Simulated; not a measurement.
Runs of the program on NbAl3. It takes space group I4/mmm (No. 139, tetragonal). The conventional cell has a = 3.834 Å, b = 3.834 Å, c = 8.585 Å, α = 90.00°, β = 90.00°, γ = 90.00°. Nb (site symmetry 4/mmm) is surrounded by 12 Al at 2.71 to 2.88 Å. Around Al (site symmetry -4m2) lie 8 Al at 2.71 to 2.88 Å and 4 Nb at 2.88 Å. Al (site symmetry 4/mmm) has 4 Nb at 2.71 Å and 8 Al at 2.88 Å as nearest neighbours. The cell comes from a database or a generator and needn't be the stable form of this composition.

| level | potentials or basis | cutoff (eV) | basis error allowed | pressure (GPa) |
| --- | --- | --- | --- | --- |
| PBEsol | all-electron PAW datasets made for the crystal | 240 | - | -1.0 |
| PBEsol | all-electron LAPW, scalar-relativistic | 190 | 0.002 eV/atom | -1.0 |
| r2SCAN | all-electron LAPW, scalar-relativistic | 190 | 0.002 eV/atom | -0.1 |
| PBEsol | all-electron LAPW, inner shells corrected to Dirac's equation | 190 | 0.002 eV/atom | -1.0 |
| PBEsol | all-electron LAPW, non-relativistic | 190 | 0.002 eV/atom | (a) |

Alike in all rows: task band structure; no spin polarisation; cell as given; k mesh 10 × 10 × 10; smearing fermi-dirac 0.05 eV.

**Question.** Fill in the values left out.

**Answer.** (a) -0.6.

Caveats: relativity is left out, which matters for the heavier elements (some runs).

Not every run made on this cell is shown here.

Wall times with 4 atoms in the input: PBEsol band structure (4 runs), 15 to 28 s each; r2SCAN band structure, 29 s. They ran on 2 threads of Arm Neoverse V1. Launch command: `dft run input.yaml --threads 2 --pin off --max-ram 8192MiB --backend cpu --events-out ev --progress --plain --runs-dir out`. The times give a sense of scale, and aren't a controlled comparison. The hosts were shared, and the program was a development build.
